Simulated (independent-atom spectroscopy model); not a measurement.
# Data sheet for InMo₃Se₃ from an independent-atom model

Density 5.712 g/cm³ (from a DFT-relaxed cell); formula mass 640 g/mol; mass fractions In 18.0 %, Mo 45.0 %, Se 37.0 %.

**Electron backscattering and penetration.** Simulated by single-scattering Monte Carlo in a thick homogeneous target (6000 tracks per energy, so values carry statistical noise): Dirac partial-wave elastic cross sections of free atoms and continuous slowing down by the Joy-Luo formula, without straggling or secondary electrons. Tracks are followed down to 3 % of the beam energy or 100 eV, whichever is larger.

Beam tilt 45° from the normal.

```
beam (keV)  backscatter coefficient  mean exit energy / beam energy  depth holding 99 % of tracks (nm)  median deposition depth (nm)  radius holding 90 % of exits (nm)
         2                     0.43                            0.72                                 48                            12                                 25
         5                     0.46                            0.74                                170                            46                                 99
        10                     0.47                            0.76                                510                           140                                300
```

**Microprobe k-ratios.** Simulated microprobe data: single-scattering Monte Carlo (8000 tracks, Dirac elastic cross sections, Joy-Luo stopping), k-ratios against notional pure-element standards, absorption on the way out, no fluorescence or Coster-Kronig feeding. H to Be give no line.

Beam 20 keV at normal incidence, take-off angle 40°.

```
 line  mass share (%)  k-ratio  k / mass fraction  escaping fraction  mean depth (nm)
In Lα            18.0    0.138               0.77               0.65              470
Mo Lα            45.0    0.361               0.80               0.60              490
Se Lα            37.0    0.262               0.71               0.45              520
```

Of two timed runs behind this (inputs of 14 atoms), the shorter needed 0.53 s of wall time and the longer 0.93 s, on one thread of Intel Xeon at 2.6 GHz (Ice Lake). The hosts were shared with other jobs.
